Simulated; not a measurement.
Crystal: CaMn2P2.

```
Mn Ca P
1.0
     3.79455    0.00000    0.00000
    -1.89728    3.28618    0.00000
     0.00000    0.00000    6.78174
Mn Ca P
2 1 2
Cartesian
  1.8973 1.0954 2.5998
  0.0000 2.1908 4.1820
  0.0000 0.0000 0.0000
  0.0000 2.1908 1.9124
  1.8973 1.0954 4.8693
```

The cell is a database's computed one.

Base run:

| Property | Result |
| --- | --- |
| Program | unnamed code |
| Functional | PBEsol |
| Potentials or basis | built-in PAW |
| Cutoff | 420 eV (not typed: the program's choice for these potentials) |
| k mesh | 8 × 8 × 4 |
| Occupations | fermi-dirac, width 0.05 eV |
| Spin | collinear spin, ferromagnetic start |
| Starting moments | [4.0, 4.0, 0.0, 0.0, 0.0] μB |

Its results: band gap on the k mesh none (metal or under the smearing width); pressure -5.2 GPa; net moment 3.74 μB per cell; site moments Mn +1.80; Ca -0.00; P -0.07 μB; largest force 0.317 eV/Å.

The run is repeated on the same cell with these changes: functional from PBEsol to RPBE. What comes out?

Band gap on the k mesh none (metal or under the smearing width); pressure 3.0 GPa; net moment 4.07 μB per cell; site moments Mn +1.95; Ca +0.00; P -0.08 μB; largest force 0.145 eV/Å.

RPBE binds less tightly than PBEsol, so the same cell stands under more pressure.

Caveats: only a ferromagnetic start was run, and an antiferromagnetic order may lie lower in energy; the PAW data sets come from PBE, with cores solved anew for the run's functional, which leaves a small shift of forces and pressure.

Wall-clock times with 5 atoms in the input: RPBE band structure, 44 s; PBEsol band structure, 45 s. They ran on 2 threads of Intel Xeon at 2.5 GHz (Skylake/Cascade Lake). Launch command: `dft run input.yaml --threads 2 --pin off --max-ram 5632MiB --backend cpu --events-out ev --progress --plain --runs-dir out`. This isn't a like-for-like benchmark. The hosts were shared with other jobs. The program was a development build.
